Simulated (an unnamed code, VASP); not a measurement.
## Two plane-wave programs on MgSi

INCAR

```
PREC = Accurate
ENCUT = 520
EDIFF = 1E-7
ISMEAR = -1
SIGMA = 0.05
LREAL = F
LASPH = T
NELM = 100
ALGO = Normal
ISIF = 2
LWAVE = F
LCHARG = F
GGA = PE
NBANDS = 10
```

File KPOINTS:

```
regular mesh
0
Gamma
  9 9 7
```

POSCAR

```
MgSi
1.0
    2.9276554487      0.0000000000      0.0000000000
    0.0000000000      2.9276554487      0.0000000000
    0.0000000000      0.0000000000      4.1306028052
Si Mg
1 1
Direct
    0.5000000000      0.5000000000      0.5000000000
    0.0000000000      0.0000000000      0.0000000000
```

Contents of input.yaml:

```yaml
crystal:
  lattice:
    - [2.9276554487, 0.0, 0.0]
    - [0.0, 2.9276554487, 0.0]
    - [0.0, 0.0, 4.1306028052]
  atoms:
    - { symbol: Si, position: [0.5, 0.5, 0.5] }
    - { symbol: Mg, position: [0.0, 0.0, 0.0] }
hamiltonian:
  xc: pbe
  pseudopotentials: { kind: paw }
kpoints:
  mp_grid: { grid: [9, 9, 7] }
scf:
  occupations: { method: fermi_dirac, width: 0.05 }
output:
  forces: true
  stress: true
  eigenvalues: true
  write_density: true
  write_potential: true
  elf: true
  volumetric_format: npy
```

Change from the starting cell: volume scaled by 1.02.

Alike in both runs: task single point; functional PBE; k mesh 9 × 9 × 7; occupations fermi-dirac, width 0.05 eV; no spin polarisation.

|  | VASP | unnamed code |
| --- | --- | --- |
| version | VASP 6.6.1 | unnamed code |
| potentials or method | VASP PAW PBE potentials, release 64 (Si, Mg) | unnamed-code PAW |
| plane-wave cutoff (eV) | 520 | 420 |
| valence electrons in the cell | 6 | 14 |

```tsv
	VASP	unnamed code	unnamed code less VASP
gap on the k mesh at the Fermi level (eV)	none	none	-
pressure (GPa)	-1.3	-1.1	+0.15
largest component of the traceless stress (GPa)	4.30	4.26	-0.034
```

A gap of «none» marks a metal or a gap that the smearing closes. The two sets of potentials don't hold the same shells in valence.

Time and hardware:

- unnamed code: 0.55 s of wall time on 2 threads of an Intel Xeon 6975P-C (Granite Rapids), started by `dft run input.yaml --threads 2 --pin off --max-ram 5120MiB --backend cpu --events-out ev --progress --plain --runs-dir out`.

Each time is that of a single run on a shared host, so it is rough. A time includes anything else that the run computed. The unnamed code was a development build. These times show the scale of the cost.
